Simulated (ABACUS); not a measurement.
**SrC2 under changes of volume**

One of the cells (19.089 Å³/atom); the others are scaled copies at fixed shape and fractional positions:

```
Sr C
1.0
    -2.05715    2.05715    3.38300
     2.05715   -2.05715    3.38300
     2.05715    2.05715   -3.38300
Sr C
1 2
Direct
  0.00000 0.00000 0.00000
  0.58800 0.58800 0.00000
  0.41200 0.41200 0.00000
```

```yaml
Program: ABACUS 3.10.1
Functional: PBEsol
Potentials_or_basis: PseudoDojo NC SR 0.4.1 PBEsol standard
Cutoff: 1116 eV
Density_cutoff: 4463 eV
Basis: plane waves
k_mesh: 9 × 9 × 9
Occupations: fermi-dirac, width 0.05 eV
Spin: no spin polarisation
```

```tsv
volume (Å³/atom)	energy over the lowest point (meV/atom)	pressure (GPa)	gap on the mesh (eV)	largest force (eV/Å)
17.943	79.00	11.7	1.74	9.579
18.325	53.94	9.3	1.78	8.617
18.707	34.24	7.2	1.81	7.709
19.089	19.41	5.2	1.84	6.851
19.470	9.01	3.4	1.87	6.039
19.852	?	?	?	?
20.234	0.00	0.3	1.92	4.546
```

Question: What does the run at 19.852 Å³/atom give?

Answer: Energy over the lowest point 2.66 meV/atom; pressure 1.8 GPa; gap on the mesh 1.90 eV; largest force 5.272 eV/Å.

Worked out: A Birch-Murnaghan fit of order 3 (a polynomial in V^(-2/3)) to the other rows has its minimum at 20.34 Å³/atom, just outside them, with B0 = V·E''(V) = 74 GPa and B' = 3.8 at fixed shape and positions, which overstates the stiffness. It gives 2.66 meV/atom at 19.852 Å³/atom, against the run's 2.66, and -dE/dV = 1.9 GPa, against 1.8. A straight line through the other rows of the gap, of slope 1.49 eV per unit of ln V, gives 1.90 eV, against the run's 1.90.

Energies are extrapolated to zero smearing.

Caveats: an odd mesh through Γ misses points on the zone boundary, where band edges often lie; forces of over 1 eV/Å show positions far from the minimum, so gaps and moduli don't describe the material at rest. Spin-orbit coupling on Sr is left out.

Cost: 7 timed runs behind this (PBEsol equation of state; inputs of 3 atoms) took 12 to 16 s of wall time each (median 15 s), on 4 MPI ranks of Intel Xeon 6975P-C (Granite Rapids). Launch command: `OMP_NUM_THREADS=1 mpirun -np 4 abacus > log`. The hosts were shared with other jobs, which can slow a run.
